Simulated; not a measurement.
# Cs3AlF6: the gap from level to level

A database entry relaxed whole under r2SCAN at zero pressure (Fm-3m, No. 225):

```
Cs Al F
1.0
     0.00000    4.63215    4.63215
     4.63215    0.00000    4.63215
     4.63215    4.63215    0.00000
Cs Al F
3 1 6
Direct
  0.25000 0.25000 0.25000
  0.75000 0.75000 0.75000
  0.00000 0.00000 0.00000
  0.50000 0.50000 0.50000
  0.30364 0.69636 0.30364
  0.30364 0.69636 0.69636
  0.69636 0.30364 0.69636
  0.69636 0.30364 0.30364
  0.30364 0.30364 0.69636
  0.69636 0.69636 0.30364
```

Single points on this cell with plane-wave PAW DFT (r2SCAN 500 eV, hybrids 420 eV; fermi-dirac occupations of width 0.020 eV; no moments): r2SCAN on a 6×6×6 Γ-centred mesh; r2SCAN with spin-orbit coupling on a 6×6×6 Γ-centred mesh; HSE06 on a 4×4×4 Γ-centred mesh; PBE0 on a 4×4×4 Γ-centred mesh.

What does each level give for gap and charges?

The runs give:

```
                          level  gap (eV), or kind  pressure (GPa)  Bader charge of Cs (e)  Bader charge of Al (e)  Bader charge of F (e)
                         r2SCAN               7.40             0.0                   +0.92                   +2.63                  -0.90
r2SCAN with spin-orbit coupling               7.39             0.0                   +0.92                   +2.63                  -0.90
                          HSE06               8.59             0.8                   +0.93                   +2.63                  -0.90
                           PBE0               9.35             0.7                   +0.93                   +2.63                  -0.90
```

Under r2SCAN the gap is 7.40 eV, over mesh and band path. HSE06 moves it by +1.19 eV and PBE0 by +1.96 eV; PBE0 keeps its exact exchange at long range, which widens the gap over HSE06's by 0.76 eV on their common mesh. Spin-orbit coupling moves the r2SCAN gap by -0.01 eV.

Caveats: the relaxation kept the start's symmetry; HSE06 is read on its mesh and at the zone's corners, PBE0 on its mesh alone; hybrid pressures are good to a few tenths of a GPa; pressure is positive in compression.

Run times: 5 timed runs behind this (inputs of 10 atoms) took 14 to 88 s of wall time each (median 33 s), on 4 threads of Intel Xeon 6975P-C (Granite Rapids). Launch command: `dft run input.yaml --threads 4 --pin off --max-ram 10240MiB --backend cpu --events-out ev --progress --plain --runs-dir out`. The hosts were shared, so the times are rough. The program was a development build.
